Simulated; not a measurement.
# Electron–phonon coupling and T_c of TePtSe — the program, plane waves and PAW

Space group P3m1 (No. 156), 3 atoms in the cell of the first input below: a = 3.916 Å, b = 3.916 Å, c = 4.940 Å, α = 90.00°, β = 90.00°, γ = 120.00°.

The structure comes from the Materials Project database of computed cells (whether it is a measured phase wasn't checked), relaxed without spin–orbit coupling to zero pressure (pressure 0.0 GPa with this functional, without spin–orbit coupling). Functional: PBEsol.

Input:

```yaml
crystal:
  lattice:
    - [3.9159889096, 0.0, 0.0]
    - [-1.9579944548, 3.3913458767, 0.0]
    - [0.0, 0.0, 4.9399098564]
  atoms:
    - { symbol: Pt, position: [0.3333333333, 0.6666666667, 0.9904750055] }
    - { symbol: Se, position: [0.6666666667, 0.3333333333, 0.7409129782] }
    - { symbol: Te, position: [0.0, 0.0, 0.2686110163] }
basis:
  ecutwfc: 420
  ecutrho_ratio: 4
kpoints:
  mp_grid: { grid: [10, 10, 8] }
hamiltonian:
  xc: pbesol
scf:
  occupations: { method: methfessel_paxton, width: 0.2 }
output: {}
phonons:
  supercell: [2, 2, 2]
  qpath:
    path:
      - [[0.0, 0.0, 0.0], [0.5, 0.0, 0.0], [0.33333333, 0.33333333, 0.0], [0.0, 0.0, 0.0], [0.0, 0.0, 0.5], [0.5, 0.0, 0.5], [0.33333333, 0.33333333, 0.5], [0.0, 0.0, 0.5]]
      - [[0.5, 0.0, 0.5], [0.5, 0.0, 0.0]]
      - [[0.33333333, 0.33333333, 0.5], [0.33333333, 0.33333333, 0.0]]
    npoints: 6
  electrical_resistivity: { mesh: [20, 20, 16], temperatures: [50, 100, 200, 300, 500] }
  superconductivity: { mesh: [20, 20, 16], eliashberg_equations: false }
```

```bash
dft run input.yaml --threads 8 --pin off --max-ram 15360MiB --backend cpu --events-out ev --progress --plain --runs-dir out
```

Time: 5.7 min on 8 threads of Intel(R) Xeon(R) Platinum 8488C (Sapphire Rapids), on a shared host, peak memory 6.9 GiB.

On the finest mesh λ = 0.3008, ω_log = 13.283 meV, N(E_F) = 0.543 states per eV, spin and cell. λ by mesh: 20×20×16 0.301, 10×10×8 0.278, 5×5×4 0.211.

Problem. What T_c does McMillan's formula in the Allen–Dynes form give for μ* = 0.10?

Solution. T_c = (ω_log/1.2) exp[−1.04(1+λ)/(λ − μ*(1+0.62λ))] = (154.14 K/1.2) × exp(−1.3528/0.1822) = 0.08 K. λ still moved by 8 % between the two finest meshes, so T_c isn't settled to the digits shown. By mesh, finest first, the same formula gives 0.08, 0.03, 0.00 K.

| μ* | McMillan (K) | Allen–Dynes with strong-coupling factors (K) |
| --- | --- | --- |
| 0.08 | 0.18 | 0.18 |
| 0.10 | 0.08 | 0.08 |
| 0.12 | 0.03 | 0.03 |
| 0.13 | 0.01 | 0.01 |
| 0.14 | 0.01 | 0.01 |
| 0.16 | 0.00 | 0.00 |
| 0.20 | 0.00 | 0.00 |

Caveats: a T_c this low hangs on μ* by orders of magnitude and means in effect no superconductivity; no spin-orbit coupling, which matters for these elements; small supercell, couplings not converged in it; λ is not converged in the mesh, and T_c depends on it steeply.

The coupling is weak: λ = 0.3008 leaves little net attraction once the Coulomb repulsion is subtracted, and the exponential in McMillan's formula then suppresses T_c almost completely. The strong-coupling factors change nothing at any μ* listed, as expected this far into the weak-coupling regime.

The likely electronic reason is the small density of states at the Fermi level, 0.543 states per eV, spin and cell. In the platinum dichalcogenides, formally Pt(IV) with a filled t2g shell, metallic character comes largely from the overlap of chalcogen p-derived bands, which leaves a semimetal with few carriers to scatter. The low ω_log fits heavy atoms and soft lattice modes, but it sets mainly the temperature scale; the small λ is what makes T_c negligible.

The result therefore supports weak phonon-mediated pairing in the undoped, ordered crystal, in line with the absence of known ambient-pressure superconductivity in bulk PtSe2 and PtTe2. It doesn't show how Se/Te disorder, plausible in a real mixed-chalcogen sample, would alter the coupling.
